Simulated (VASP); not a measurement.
Wanted: the native input for a VASP 6.6.1 run.

```
Task                   : single point
Functional             : PBE
Potentials or basis    : VASP PAW PBE potentials, release 64 (Zr_sv, S)
Cutoff                 : 520 eV
k mesh                 : 8 × 8 × 4
Occupations            : fermi-dirac, width 0.05 eV
Spin                   : no spin polarisation
Further INCAR settings : ALGO = Normal; EDIFF = 1e-07; NBANDS = 26
```

The structure of ZrS lies in POSCAR:

```
ZrS
1.0
    3.5500000000      0.0000000000      0.0000000000
    0.0000000000      3.5500000000      0.0000000000
    0.0000000000      0.0000000000      6.3100000000
Zr S
2 2
Direct
    0.5000000000      0.0000000000      0.8100000000
    0.0000000000      0.5000000000      0.1900000000
    0.5000000000      0.0000000000      0.3100000000
    0.0000000000      0.5000000000      0.6900000000
```

These files were run (other wordings do the same):

INCAR

```
SYSTEM = ZrS
PREC = Accurate
ENCUT = 520
EDIFF = 1E-7
ISMEAR = -1
SIGMA = 0.05
LREAL = .FALSE.
LASPH = .TRUE.
NELM = 60
ALGO = Normal
ISIF = 2
LWAVE = .FALSE.
LCHARG = .FALSE.
GGA = PE
NBANDS = 26
```

KPOINTS

```
Automatic mesh
0
G
  8 8 4
  0 0 0
```

Potentials or basis: VASP PAW PBE potentials, release 64 (Zr_sv, S).

The run is started by

```bash
$ cat potpaw_PBE.64/Zr_sv/POTCAR potpaw_PBE.64/S/POTCAR > POTCAR
$ mpirun -np 1 vasp_std > vasp.out
```

Results of the run:

```json
{
  "Pressure": "-6.3 GPa",
  "Largest force": "0.630 eV/Å",
  "Band gap on the k mesh": "none (metal or under the smearing width)"
}
```

It took 68 s on 1 thread of Intel(R) Xeon(R) Platinum 8488C (Sapphire Rapids) (shared host), peak memory 0.22 GiB.
